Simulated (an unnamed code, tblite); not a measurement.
# Rb$_{2}$TiCl$_{6}$ with GFN2-xTB from a Python script

These are simulated results from tblite 0.8.0, not measurements. The cell began as a measured structure and was relaxed with r2SCAN in plane waves (unnamed code). All runs are without spin polarisation.

The symmetry is Fm-3m (No. 225, cubic); conventional cell a = 10.008 Å, 27.85 Å³ an atom. Around Rb lie 12 Cl at 3.54 Å; around Ti lie 6 Cl at 2.35 Å; around Cl lie 1 Ti at 2.35 Å and 4 Rb at 3.54 Å.

tblite solves periodic systems at the zone centre alone, so the script builds a cluster of 1×1×1 conventional cells (36 atoms), which folds in a coarse mesh of k points.

The script, run.py:

```python
import json
from ase import Atoms
from ase.build import make_supercell
from ase.units import Bohr, GPa, Hartree
from tblite.interface import Calculator

atoms = Atoms(['Rb', 'Rb', 'Ti', 'Cl', 'Cl', 'Cl', 'Cl', 'Cl', 'Cl'],
              cell=[[0.0, 5.00418029, 5.00418029], [5.00418029, 0.0, 5.00418029], [5.00418029, 5.00418029, 0.0]],
              scaled_positions=[[0.25, 0.25, 0.25], [0.75, 0.75, 0.75], [0.0, 0.0, 0.0], [0.765104499, 0.234895501, 0.234895501], [0.234895501, 0.765104499, 0.234895501], [0.234895501, 0.765104499, 0.765104499], [0.765104499, 0.234895501, 0.765104499], [0.234895501, 0.234895501, 0.765104499], [0.765104499, 0.765104499, 0.234895501]],
              pbc=True)
cluster = make_supercell(atoms, [[-1, 1, 1], [1, -1, 1], [1, 1, -1]])
calc = Calculator('GFN2-xTB', cluster.numbers, cluster.positions / Bohr, lattice=cluster.cell[:] / Bohr, periodic=cluster.pbc)
calc.set('temperature', 0.02 / Hartree)
calc.set('max-iter', 150)
res = calc.singlepoint()
levels = res.get('orbital-energies') * Hartree
nv = round(res.get('orbital-occupations').sum() / 2)
cells = len(cluster) // len(atoms)
out = {'energy_per_cell': res.get('energy') * Hartree / cells, 'homo': levels[nv - 1], 'lumo': levels[nv],
       'stress': (-res.get('virial') * Hartree / cluster.get_volume() / GPa).tolist(), 'charges': res.get('charges')[:len(atoms)].tolist(), 'electrons': 2 * nv / cells}
json.dump(out, open('results.json', 'w'))
for key, value in out.items():
    print(key, value)
```

Command: `python run.py`.

What it printed:

```
------------------------------------------------------------
  cycle        total energy    energy error   density error
------------------------------------------------------------
      1     -118.5316347099  -1.1860939E+02   3.0966141E-01
      2     -119.6508945436  -1.1192598E+00   1.1200963E-01
      3     -120.0960849435  -4.4519040E-01   2.6288655E-02
      4     -120.1009119828  -4.8270393E-03   3.7800360E-02
      5     -120.0161737354   8.4738247E-02   6.5542942E-02
      6     -120.1139138577  -9.7740122E-02   6.7321068E-03
      7     -120.1159669740  -2.0531163E-03   3.7882679E-03
      8     -120.1167694519  -8.0247789E-04   2.1174220E-03
      9     -120.1166876796   8.1772258E-05   1.7820585E-03
     10     -120.1168958248  -2.0814515E-04   6.2436676E-04
     11     -120.1169023681  -6.5432770E-06   2.0748811E-04
     12     -120.1169037903  -1.4222582E-06   9.8449632E-05
     13     -120.1169037714   1.8948967E-08   9.8264350E-05
     14     -120.1169040470  -2.7568102E-07   2.3451776E-05
     15     -120.1169040595  -1.2455274E-08   2.6948480E-06
------------------------------------------------------------

energy_per_cell -817.1368611037525
homo -13.087975064032912
lumo -11.927825849215616
stress [[-5.088594712877603, 8.692933154727984e-07, 8.692933307247252e-07], [8.692933154586293e-07, -5.08859471287747, 8.692932362926783e-07], [8.692933305523925e-07, 8.692932362891342e-07, -5.08859471287727]]
charges [0.7488227672285166, 0.7488227860288272, 0.4134108041953688, -0.3185070761800572, -0.31850707618001345, -0.3185072976193567, -0.31850729761937785, -0.31850707618004576, -0.31850729761931657]
electrons 48.0
```

The cycle table is in hartree for the whole cluster, and the lines after it are in eV (the energy for one cell). The printed stress is in GPa and positive in compression, and the pressure is its mean diagonal.

GFN2-xTB gives a gap of 1.16 eV. On the same cell, plane-wave PBE (unnamed code, 4×4×4 k points and the special points) gives a gap of 2.15 eV and r2SCAN a gap of 2.45 eV; on shared hosts these took about 8.5 and 23 core-seconds on the 9-atom cell. Semilocal gaps usually lie below measured ones. xTB was fitted to molecules, so gaps, charges and pressures of solids can be far off, and the gap also depends on the size of the cluster.

The same script was run on cells scaled at fixed shape and fractional coordinates:

| volume (Å³/atom) | energy (meV/atom) | pressure (GPa, positive in compression) | gap (eV) |
| --- | --- | --- | --- |
| 24.51 | -95.0 | -3.84 | 1.21 |
| 26.18 | -50.7 | -4.61 | 1.19 |
| 27.85 | 0.0 | -5.09 | 1.16 |
| 29.52 | 54.7 | -5.38 | 1.13 |
| 31.19 | 111.7 | -5.57 | 1.10 |

The minimum lies beyond the smallest of these volumes.

xTB was fitted mostly to molecules, and a small cluster samples few k points, so gaps, pressures and kinks along a curve can be far from a solid's.

Spin-orbit coupling is left out.
